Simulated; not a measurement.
# TaRu: response to strain

Aim: deform TaRu (z strained by +4 % at fixed volume) and compute stress, forces and field gradients with LAPW, PAW and all-electron datasets made for the crystal.

Program: an electronic-structure code. Level of theory: DFT PBE, scalar-relativistic. These are calculated values, not measurements.

## Step 1: The starting structure

It takes space group P4/mmm (No. 123, tetragonal). The conventional cell has a = 3.053 Å, b = 3.053 Å, c = 3.389 Å, α = 90.00°, β = 90.00°, γ = 90.00°. Around Ta (site symmetry 4/mmm) lie 8 Ru at 2.74 Å and 4 Ta at 3.05 Å. Around Ru (site symmetry 4/mmm) lie 8 Ta at 2.74 Å and 4 Ru at 3.05 Å.

Structure file:

```xyz
2
Lattice="3.0530 0.0000 0.0000 0.0000 3.0530 0.0000 0.0000 0.0000 3.3890" Properties=species:S:1:pos:R:3 pbc="T T T"
Ta    1.5265    1.5265    1.6945
Ru    0.0000    0.0000    0.0000
```

Atoms are numbered in the order of the input: Ta1, Ru2.

## Step 2: After the deformation

Space group P4/mmm before, P4/mmm after.

## Step 3: LAPW, all electrons

The input, input.yaml:

```yaml
crystal:
  lattice:
    - [2.9937128029, 0.0, 0.0]
    - [0.0, 2.9937128029, 0.0]
    - [0.0, 0.0, 3.52456]
  atoms:
    - { symbol: Ta, position: [0.5, 0.5, 0.5] }
    - { symbol: Ru, position: [0.0, 0.0, 0.0] }
kpoints:
  mp_grid: { grid: [13, 13, 12] }
scf:
  occupations: { method: fermi_dirac, width: 0.08 }
hamiltonian:
  xc: pbe
  pseudopotentials: { kind: all_electron, lapw: { basis_error: 0.00025 } }
output:
  forces: true
  stress: true
  eigenvalues: true
```

## Step 4: PAW on the default files

input.yaml, as its differences from that of step 3:

```diff
@@ -14,3 +14,3 @@
   xc: pbe
-  pseudopotentials: { kind: all_electron, lapw: { basis_error: 0.00025 } }
+  pseudopotentials: { kind: paw }
 output:
@@ -19 +19,2 @@
   eigenvalues: true
+  efg: { contact_densities: true }
```

## Step 5: Datasets made for this crystal

input.yaml, as its differences from that of step 4:

```diff
@@ -14,3 +14,3 @@
   xc: pbe
-  pseudopotentials: { kind: paw }
+  pseudopotentials: { kind: all_electron, datasets: crystal }
 output:
```

(Steps that only read results are left out.)

What does the calculation give? Wanted: pressure; largest shear or deviatoric stress.

**Answer**, as computed:

| quantity | value |
| --- | --- |
| pressure | LAPW 3.61, PAW 3.53, crystal datasets 3.61 GPa |
| largest shear or deviatoric stress (LAPW) | 5.25 GPa |

**Reading.** The largest part of the stress beyond the pressure is 5.25 GPa in size, in the zz component; the atoms are carried along and not relaxed. No run of the undeformed cell stands beside it, so the pressure holds what the given cell had before the change. PAW: stress within 0.11 GPa of LAPW. Crystal datasets: stress within 0.01 GPa of LAPW. Spin-orbit coupling is left out, though the cell holds Ta; in elements this heavy it can shift bands and gaps by tenths of an eV.

Cost: 3 timed runs behind this (inputs of 2 atoms) needed 5.5 to 88 s of wall time each, on one thread (processor not recorded). The program was a development build.
